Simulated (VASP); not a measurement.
A run of VASP 6.6.1 is set up as follows.

INCAR

```
PREC = Accurate
ENCUT = 600
EDIFF = 1E-6
ISMEAR = -1
SIGMA = 0.05
LREAL = F
LASPH = T
NELM = 80
ALGO = Normal
ISIF = 3
LWAVE = F
LCHARG = F
GGA = PS
IBRION = 2
NSW = 60
EDIFFG = -0.005
```

File KPOINTS:

```
Automatic mesh
0
Gamma
  3 3 5
```

POSCAR

```
CaCl2
1.0
    6.4052384500      0.0000000000      0.0000000000
    0.0000000000      6.4052384500      0.0000000000
    0.0000000000      0.0000000000      4.1843254500
Ca Cl
2 4
Direct
    0.0000000000      0.0000000000      0.0000000000
    0.5000000000      0.5000000000      0.5000000000
    0.1967961300      0.8032038700      0.5000000000
    0.3032038700      0.3032038700      0.0000000000
    0.8032038700      0.1967961300      0.5000000000
    0.6967961300      0.6967961300      0.0000000000
```

Potentials or basis: VASP PAW PBE potentials, release 64 (Ca_sv, Cl).

Command:

```bash
$ cat potpaw_PBE.64/Ca_sv/POTCAR potpaw_PBE.64/Cl/POTCAR > POTCAR
$ mpirun -np 1 vasp_std > vasp.out
```

Q: Estimate the band gap on the k mesh.

A: 5.26 eV, direct.

Q: Estimate the relaxed cell.

A: a = 6.353 Å, b = 6.353 Å, c = 4.140 Å, α = 90.00°, β = 90.00°, γ = 90.00°.

Q: Predict the space group after relaxing (to 0.05 Å).

A: P4_2/mnm (No. 136).

Q: What does it give for the relaxed volume?

A: 27.85 Å³/atom.

Final structure:
```yaml
crystal:
  lattice:
    - [6.35331, 0.00000, 0.00000]
    - [0.00000, 6.35331, 0.00000]
    - [0.00000, 0.00000, 4.13986]
  atoms:
    - { symbol: Ca, position: [0.00000, 0.00000, 0.00000] }
    - { symbol: Ca, position: [0.50000, 0.50000, 0.50000] }
    - { symbol: Cl, position: [0.19651, 0.80349, 0.50000] }
    - { symbol: Cl, position: [0.30349, 0.30349, 0.00000] }
    - { symbol: Cl, position: [0.80349, 0.19651, 0.50000] }
    - { symbol: Cl, position: [0.69651, 0.69651, 0.00000] }
```

Caveat: the PAW data sets were made with another functional, which shifts forces and pressure a little; an odd mesh through Γ misses points on the zone boundary, where band edges often lie.

Run time: the PBEsol cell relaxation behind this (6 atoms in its input) took 3.2 min of wall time on one MPI rank of AMD EPYC 7R43 (Zen 3). The host was shared with other jobs.
